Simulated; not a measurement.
# TiSe2: response to strain

TiSe2 is deformed so: equal xy, yz and zx engineering shear strains of +2 %. What stress and forces result, by LAPW, PAW and all-electron datasets made for the crystal?

A COD entry behind a cell of this session may itself be a prediction, so a difference from it is no test against experiment.

Method: DFT PBEsol, scalar-relativistic.

## Step 1: The starting structure

Symmetry: P-3m1, No. 164, trigonal system. The conventional cell has a = 3.536 Å, b = 3.536 Å, c = 6.004 Å, α = 90.00°, β = 90.00°, γ = 120.00°. Ti (site symmetry -3m) has 6 Se at 2.55 Å as nearest neighbours. Around Se (site symmetry 3m) lie 3 Ti at 2.55 Å.

Coordinates:

```
CELL_PARAMETERS angstrom
3.53600 0.00000 0.00000
-1.76800 3.06227 0.00000
0.00000 0.00000 6.00400
ATOMIC_POSITIONS crystal
Ti 0.00000 0.00000 0.00000
Se 0.33333 0.66667 0.25520
Se 0.66667 0.33333 0.74480
```

Atoms are numbered in the order of the input: Ti1, Se2, Se3.

## Step 2: After the deformation

Space group P-3m1 before, P-1 after.

## Step 3: All-electron LAPW

Contents of input.yaml:

```yaml
crystal:
  lattice:
    - [3.5360018066, 0.0353600181, 0.0353600181]
    - [-1.7373782294, 3.0445873834, 0.0129426649]
    - [0.06004, 0.06004, 6.004]
  atoms:
    - { symbol: Ti, position: [0.0, 0.0, 0.0] }
    - { symbol: Se, position: [0.3333333333, 0.6666666667, 0.2552] }
    - { symbol: Se, position: [0.6666666667, 0.3333333333, 0.7448] }
kpoints:
  mp_grid: { grid: [12, 12, 6] }
  band_path:
    path:
      - [0.0, 0.0, 0.0]
      - [0.0, -0.5, 0.0]
      - [0.0, 0.0, 0.5]
      - [0.0, 0.0, 0.0]
      - [-0.5, 0.0, 0.0]
      - [-0.5, 0.5, -0.5]
      - [0.0, 0.0, 0.0]
      - [-0.5, 0.0, -0.5]
      - [-0.5, 0.5, 0.0]
    npoints: 5
scf:
  occupations: { method: fermi_dirac, width: 0.03 }
hamiltonian:
  xc: pbesol
  pseudopotentials: { kind: all_electron, lapw: { basis_error: 0.001 } }
output:
  forces: true
  stress: true
  eigenvalues: true
```

Command:

```console
$ dft run input.yaml --threads 1 --pin off --max-ram 6144MiB --backend cpu --events-out ev --progress --plain --runs-dir out
```

Standard output:

```text
LAPW: plane waves up to 8.483 Å⁻¹, error target 1.0e-3 eV per atom; small_component_spin mean_spin; Ti in spheres of 1.270 Å, 12 of its electrons in bands, Dirac shells []; Se in spheres of 1.263 Å, 24 of its electrons in bands, Dirac shells []
Engine: dft
Pseudopotentials: kind: all_electron
Pseudopotential: Ti, LAPW, valence charge 12, Koelling and Harmon's equation, gaussian nucleus
Pseudopotential: Se, LAPW, valence charge 24, Koelling and Harmon's equation, gaussian nucleus
Functional definition: PBEsol
  exchange = pbesol_x
  correlation = pbesol_c
Crystal: 3 atoms, lattice volume = 64.993 Å³
Basis set: ecut = 274.1915499881354 eV, 679 PW (Γ), exchange–correlation at level 2
Bands: 36, of which v1, the nominal top of the filled ones, is band 30 counted from 1 (29 counted from 0)
Symmetry: 2 space group operations
Space group: P-1 (ITA 2), of the structure as read, at distance tolerance 4.0e-5 Å
k-points: 436 of 864
Non-local potential: Ti, projectors of the file, none
Non-local potential: Se, projectors of the file, none
Initial density: superposition of atomic densities (chi_scale 0.1, normalization cell, long waves kept (reshape's long-wave potential 0.10 eV rms))
Initial wavefunctions: plane waves of lowest kinetic energy (no species holds an atomic orbital)
Functional: x = pbesol(κ = 0.804, μ = 0.12345679012345678), c = pbesol(β = 0.046)
iter 1 solved again at ethr=1.56e-3 eV; its pass at ethr=1.00e-1 eV (dr2=9.38e-1 eV) is discarded
SCF iter   1: F=—  HF=-155373.029796 eV  |F-HF|=—  |Δ(HF+E_count)|=         —  Δρ=3.27e-2  dr2=9.39e-1  ethr=1.56e-3  ⟨swp⟩=2.0  Hψ=102309  notcnv=0
preconditioner: auto → Kerker (q_TF=auto, 2.692 Å⁻¹)  [metal: Δε(μ)=0.034 eV  Ē_g=8.324 eV  σ=0.030 eV  W_gap=0.27  n_scr=22 (ndim 8)  ℏωp=18.4 eV  f_vac=0.045  D(μ)=0.37/eV (n_scr^D=0)]
SCF iter   2: F=—  HF=-155373.085974 eV  |F-HF|=—  |Δ(HF+E_count)|=   5.62e-2  Δρ=3.44e-2  dr2=3.30e0  ethr=1.56e-3  ⟨swp⟩=3.0  Hψ=52565  notcnv=0  recentre
preconditioner: auto → LDOS  [metal: Δε(μ)=0.009 eV  Ē_g=7.547 eV  σ=0.030 eV  W_gap=0.08  n_scr=22 (ndim 8)  ℏωp=18.4 eV  f_vac=0.049  D(μ)=1.62/eV (n_scr^D=10)  β→1.0]
SCF iter   3: F=—  HF=-155372.729754 eV  |F-HF|=—  |Δ(HF+E_count)|=   3.56e-1  Δρ=2.07e-2  dr2=3.39e-1  ethr=1.56e-3  ⟨swp⟩=3.0  Hψ=49770  notcnv=0
iter 4 solved again at ethr=8.49e-6 eV; its pass at ethr=5.65e-4 eV (dr2=5.09e-3 eV) is discarded
SCF iter   4: F=—  HF=-155372.597638 eV  |F-HF|=—  |Δ(HF+E_count)|=   1.32e-1  Δρ=2.55e-3  dr2=5.08e-3  ethr=8.49e-6  ⟨swp⟩=2.0  Hψ=82930  notcnv=0
SCF iter   5: F=—  HF=-155372.597680 eV  |F-HF|=—  |Δ(HF+E_count)|=         —  Δρ=2.86e-4  dr2=2.30e-5  ethr=8.47e-6  ⟨swp⟩=2.1  Hψ=48017  notcnv=0
the basis was enlarged: its passes take 177.2 KiB over the memory plan, 1 of 1 planned eigensolver slots
SCF iter   6: F=—  HF=-155372.597709 eV  |F-HF|=—  |Δ(HF+E_count)|=   2.91e-5  Δρ=5.53e-5  dr2=2.53e-6  ethr=3.83e-8  ⟨swp⟩=3.0  Hψ=50976  notcnv=0
SCF iter   7: F=—  HF=-155372.597707 eV  |F-HF|=—  |Δ(HF+E_count)|=   2.50e-6  Δρ=1.65e-5  dr2=3.51e-7  ethr=4.21e-9  ⟨swp⟩=2.0  Hψ=47606  notcnv=0
SCF iter   8: F=-155372.597707 eV  HF=-155372.597707 eV  |F-HF|=2.51e-8  |Δ(HF+E_count)|=   8.94e-8  Δρ=2.92e-6  dr2=7.54e-9  ethr=5.84e-10  ⟨swp⟩=2.0  Hψ=47604  notcnv=0
SCF 1 converged in 8 iterations: F = -155372.597707 eV  dr2 = 7.54e-9
NSCF: frozen V_eff on 41 k-points
SCF converged after 8 iterations
Free energy (F): -155372.597707 eV
Harris-Foulkes:  -155372.597707 eV  (|F-HF|=2.51e-8)
Internal energy: -155372.595338 eV  (E = F + TS)
E sigma→0 (E₀):  -155372.596522 eV
Entropy (-TS):   -0.002369 eV (-0.790 meV/atom)
Fermi energy:    10.083170 eV
--- Per-component energies (eV) ---
  E_band       = -3332.631920
  E_kinetic    = 158709.740164
  E_xc         = -5821.847794
  E_electrostatic = -308260.487707  (all electrons and nuclei)
  E_smearing   = -0.002369  (= −TS)
  E_closure    = 0.000000  (closes the sum)
  E_atoms      = -155354.288798  (free atoms, spherical and without spin; not in F)
  Σ components = -155372.597707   (vs F -155372.597707, Δ=0.00e0)
  Basis errors (estimates in eV, not in F): energy 3.9e-4 per atom: plane waves 3.5e-4 (2.0e-4 summed), levels above the bands 1.6e-85, relativity 2.9e-8, radial functions 3.3e-5, core shells 1.0e-6; eigenvalues (radial functions only) 1.2e-6; not estimated: angular momenta, meshes, grids; target (lapw.basis_error) 1.0e-3; muffin-tin radii Ti 1.270 Å, Se 1.263 Å
--- Forces (eV/Å), atoms counted from 1 ---
  atom   1  Ti     0.00000000     0.00000000     0.00000000
  atom   2  Se    -0.11213359    -0.14957296    -0.09043020
  atom   3  Se     0.11213359     0.14957296     0.09043020
  max |Σ_I F_I| component: 0.00e0 eV/Å
--- Stress (GPa, compression-positive) ---
       -2.318468      -0.538024      -1.004759
       -0.538024      -3.042191      -1.320683
       -1.004759      -1.320683      -1.303074
  P = ⅓ Tr σ = -2.2212 GPa (-22.212 kbar)
--- Band table (eV; the first three rows and the last of 436) ---
  k-point 0: bands = ["-197.1249", "-197.1249", "-136.7964", "-136.7964", "-136.7904", "-136.7904", "-136.7828", "-136.7828", "-47.2507", "-37.2346", "-37.2346", "-37.2317", "-37.2315", "-37.2249", "-37.2243", "-37.2241", "-37.2236", "-37.2188", "-37.2182", "-23.5921", "-23.5765", "-23.5667", "-3.8793", "-2.4354", "4.7048", "7.7040", "7.8729", "10.2887", "10.4810", "10.5165", "10.5930", "10.6596", "10.7180", "13.3938", "13.4732", "15.6453"]
  k-point 1: bands = ["-197.1249", "-197.1249", "-136.7964", "-136.7964", "-136.7904", "-136.7904", "-136.7828", "-136.7828", "-47.2507", "-37.2348", "-37.2344", "-37.2318", "-37.2314", "-37.2248", "-37.2243", "-37.2241", "-37.2236", "-37.2187", "-37.2183", "-23.5921", "-23.5765", "-23.5667", "-3.8127", "-2.5496", "4.9686", "7.7196", "7.8841", "9.4986", "10.4397", "10.4798", "10.5813", "10.6198", "11.0662", "13.4696", "13.5642", "15.7383"]
  k-point 2: bands = ["-197.1249", "-197.1249", "-136.7964", "-136.7964", "-136.7904", "-136.7904", "-136.7828", "-136.7828", "-47.2507", "-37.2350", "-37.2343", "-37.2318", "-37.2314", "-37.2248", "-37.2244", "-37.2240", "-37.2237", "-37.2187", "-37.2184", "-23.5922", "-23.5765", "-23.5667", "-3.6330", "-2.8199", "5.6676", "7.7519", "7.9072", "8.3085", "10.3159", "10.4704", "10.5103", "10.5886", "11.2520", "13.6160", "13.7473", "15.9732"]
  k-point 435: bands = ["-197.1249", "-197.1249", "-136.7964", "-136.7964", "-136.7904", "-136.7904", "-136.7828", "-136.7828", "-47.2431", "-37.2344", "-37.2337", "-37.2306", "-37.2302", "-37.2250", "-37.2248", "-37.2239", "-37.2235", "-37.2176", "-37.2174", "-23.6649", "-23.6000", "-23.5652", "-2.3600", "-2.0527", "4.8410", "5.5175", "7.3583", "7.5088", "8.9364", "9.0044", "9.9338", "11.4470", "11.8190", "13.1794", "14.0181", "15.0585"]
```

It took 1.9 min on 1 thread of Intel Xeon 6975P-C (Granite Rapids), shared host; peak memory 2 GiB.

In short: pressure -2.22 GPa; no gap; largest force 0.208 eV/Å.

## Step 4: Frozen-core PAW

Contents of input.yaml:

```yaml
crystal:
  lattice:
    - [3.5360018066, 0.0353600181, 0.0353600181]
    - [-1.7373782294, 3.0445873834, 0.0129426649]
    - [0.06004, 0.06004, 6.004]
  atoms:
    - { symbol: Ti, position: [0.0, 0.0, 0.0] }
    - { symbol: Se, position: [0.3333333333, 0.6666666667, 0.2552] }
    - { symbol: Se, position: [0.6666666667, 0.3333333333, 0.7448] }
kpoints:
  mp_grid: { grid: [12, 12, 6] }
scf:
  occupations: { method: fermi_dirac, width: 0.03 }
hamiltonian:
  xc: pbesol
  pseudopotentials: { kind: paw }
output:
  forces: true
  stress: true
  eigenvalues: true
  efg: { contact_densities: true }
```

Command:

```console
$ dft run input.yaml --threads 1 --pin off --max-ram 6144MiB --backend cpu --events-out ev --progress --plain --runs-dir out
```

Standard output:

```text
Engine: dft
Pseudopotentials: kind: paw
Pseudopotential: Ti, paw, valence charge 12, recommended cutoff 420 eV (normal)
Pseudopotential: Se, paw, valence charge 16, recommended cutoff 420 eV (normal)
Functional definition: PBEsol
  exchange = pbesol_x
  correlation = pbesol_c
Crystal: 3 atoms, lattice volume = 64.993 Å³
Basis set: ecut = 420 eV, 1271 PW (Γ), exchange–correlation on 48×48×90 points (8 copies of the dense FFT grid, shifted against one another)
Bands: 27, of which v1, the nominal top of the filled ones, is band 22 counted from 1 (21 counted from 0)
Symmetry: 2 space group operations
Space group: P-1 (ITA 2), of the structure as read, at distance tolerance 4.0e-5 Å
k-points: 436 of 864
Non-local potential: Ti, projectors of the file, l = 0: 3, l = 1: 2, l = 2: 3, l = 3: 1
Non-local potential: Se, projectors of the file, l = 0: 2, l = 1: 2, l = 2: 3, l = 3: 1
PAW form: soft (Blöchl's): semilocal exchange-correlation on the pseudo side does not see the compensation charge
PAW frozen core: Ti, regenerated for the run's functional, and the local potential with it (the file was generated under x = pbe(κ = 0.804, μ = 0.2195149727645171), c = pbe(β = 0.06672455060314922))
PAW frozen core: Se, regenerated for the run's functional, and the local potential with it (the file was generated under x = pbe(κ = 0.804, μ = 0.2195149727645171), c = pbe(β = 0.06672455060314922))
PAW one-centre angular grid: Ti, 590 points (default); XC on 64 Gauss nodes
PAW one-centre angular grid: Se, 590 points (default); XC on 64 Gauss nodes
Initial density: superposition of atomic densities (neutral atoms: chi_scale 0, normalization atom), corrected by the library's trained network
Initial wavefunctions: pseudopotential atomic-orbital guess
Functional: x = pbesol(κ = 0.804, μ = 0.12345679012345678), c = pbesol(β = 0.046)
SCF iter   1: F=—  HF=-13325.717400 eV  |F-HF|=—  |Δ(HF+E_count)|=         —  Δρ=5.11e-3  dr2=2.27e-2  ethr=1.77e-3  ⟨swp⟩=6.0  Hψ=44228  notcnv=0
preconditioner: auto → LDOS  [metal: Δε(μ)=0.015 eV  Ē_g=7.213 eV  σ=0.030 eV  W_gap=0.12  n_scr=22 (ndim 8)  ℏωp=18.4 eV  f_vac=0.032  D(μ)=0.73/eV (n_scr^D=2)  β→1.0]
SCF iter   2: F=—  HF=-13325.722862 eV  |F-HF|=—  |Δ(HF+E_count)|=   5.46e-3  Δρ=8.05e-3  dr2=7.56e-2  ethr=5.17e-5  ⟨swp⟩=2.2  Hψ=27093  notcnv=0  defer=72
SCF iter   3: F=—  HF=-13325.714595 eV  |F-HF|=—  |Δ(HF+E_count)|=   8.27e-3  Δρ=1.39e-3  dr2=3.13e-3  ethr=5.17e-5  ⟨swp⟩=2.0  Hψ=18340  notcnv=0  defer=72
SCF iter   4: F=—  HF=-13325.714186 eV  |F-HF|=—  |Δ(HF+E_count)|=   4.10e-4  Δρ=1.48e-4  dr2=2.22e-5  ethr=7.11e-6  ⟨swp⟩=2.2  Hψ=15052  notcnv=0  defer=72
SCF iter   5: F=—  HF=-13325.714181 eV  |F-HF|=—  |Δ(HF+E_count)|=   4.78e-6  Δρ=3.31e-5  dr2=1.15e-6  ethr=5.04e-8  ⟨swp⟩=2.0  Hψ=20870  notcnv=0  defer=72
SCF iter   6: F=-13325.714181 eV  HF=-13325.714181 eV  |F-HF|=5.14e-8  |Δ(HF+E_count)|=   1.75e-7  Δρ=1.14e-5  dr2=7.82e-8  ethr=2.27e-10  ⟨swp⟩=6.3  Hψ=52489  notcnv=0
SCF 1 converged in 6 iterations: F = -13325.714181 eV  dr2 = 7.82e-8
SCF converged after 6 iterations
Free energy (F): -13325.714181 eV
Harris-Foulkes:  -13325.714181 eV  (|F-HF|=5.14e-8)
Internal energy: -13325.711815 eV  (E = F + TS)
E sigma→0 (E₀):  -13325.712998 eV
Entropy (-TS):   -0.002365 eV (-0.788 meV/atom)
Fermi energy:    9.527996 eV
--- Per-component energies (eV) ---
  E_band       = -927.310840
  E_kinetic    = 508.766709
  E_local      = -5782.842948  (includes V_loc(G=0)·N_el)
  E_nonlocal   = -1177.523911
  E_hartree    = 2787.973315
  E_xc         = -304.115001
  E_vxc        = -318.674509  (∫ρ·V_xc dr)
  E_paw        = -4757.020745  (= ΣΔE_a)
  E_vpaw       = 267.022275  (= ΣTr[D̂ρ^β])
  E_aug_tail   = -0.001090  (compensation charges beyond the density's cutoff)
  E_ewald      = -4603.104430
  E_core_change = 2.156285  (= ΣΔE_core)
  E_smearing   = -0.002365  (= −TS)
  E_closure    = -0.000000  (closes the sum)
  Σ components = -13325.714181   (vs F -13325.714181, Δ=0.00e0)
--- Forces (eV/Å), atoms counted from 1 ---
  atom   1  Ti     0.00000000     0.00000000     0.00000000
  atom   2  Se    -0.11216650    -0.14957062    -0.09019422
  atom   3  Se     0.11216650     0.14957062     0.09019422
  max |Σ_I F_I| component: 0.00e0 eV/Å
--- Stress (GPa, compression-positive) ---
       -2.315877      -0.538488      -1.004893
       -0.538488      -3.039163      -1.320572
       -1.004893      -1.320572      -1.303398
  P = ⅓ Tr σ = -2.2195 GPa (-22.195 kbar)
--- PAW observables at the nuclei: V_zz in 10²¹ V/m², potentials from the cell's mean, atoms counted from 1 ---
  atom   1  Ti V_zz =    -2.589880   η = 0.4073   by run symmetry: allowed
            electrostatic potential = -2526.456409 V   contact ρ = 56638.417100 e/Å³
  atom   2  Se V_zz =    -2.717854   η = 0.6660   by run symmetry: allowed
            electrostatic potential = -4711.086205 V   contact ρ = 262401.640089 e/Å³
  atom   3  Se V_zz =    -2.717854   η = 0.6660   by run symmetry: allowed
            electrostatic potential = -4711.086205 V   contact ρ = 262401.640089 e/Å³
--- Band table (eV; the first three rows and the last of 436) ---
  k-point 0: bands = ["-47.8059", "-37.8018", "-37.8018", "-37.7988", "-37.7986", "-37.7919", "-37.7913", "-37.7911", "-37.7905", "-37.7856", "-37.7851", "-24.1457", "-24.1302", "-24.1204", "-4.4352", "-2.9906", "4.1500", "7.1487", "7.3175", "9.7332", "9.9255", "9.9606", "10.0376", "10.1036", "10.1629", "12.8388", "12.9182"]
  k-point 1: bands = ["-47.8059", "-37.8020", "-37.8016", "-37.7989", "-37.7986", "-37.7919", "-37.7913", "-37.7910", "-37.7906", "-37.7856", "-37.7851", "-24.1457", "-24.1302", "-24.1204", "-4.3686", "-3.1048", "4.4138", "7.1644", "7.3288", "8.9432", "9.8839", "9.9243", "10.0258", "10.0640", "10.5111", "12.9146", "13.0092"]
  k-point 2: bands = ["-47.8059", "-37.8021", "-37.8015", "-37.7989", "-37.7985", "-37.7918", "-37.7914", "-37.7909", "-37.7907", "-37.7855", "-37.7852", "-24.1457", "-24.1302", "-24.1204", "-4.1889", "-3.3751", "5.1128", "7.1968", "7.3520", "7.7530", "9.7600", "9.9150", "9.9544", "10.0331", "10.6970", "13.0609", "13.1922"]
  k-point 435: bands = ["-47.7982", "-37.8016", "-37.8009", "-37.7977", "-37.7974", "-37.7920", "-37.7918", "-37.7909", "-37.7904", "-37.7845", "-37.7843", "-24.2189", "-24.1538", "-24.1185", "-2.9151", "-2.6080", "4.2859", "4.9622", "6.8034", "6.9534", "8.3812", "8.4487", "9.3787", "10.8909", "11.2631", "12.6247", "13.4627"]
```

Wall time 18 s (1 thread of Intel Xeon 6975P-C (Granite Rapids), shared host); peak memory 0.84 GiB.

Result: pressure -2.22 GPa; no gap; largest force 0.208 eV/Å; Vzz Ti1 -2.59 (η = 0.41), Se2 -2.72 (η = 0.67) (10²¹ V/m²).

(Continued in part 2 of 2.)
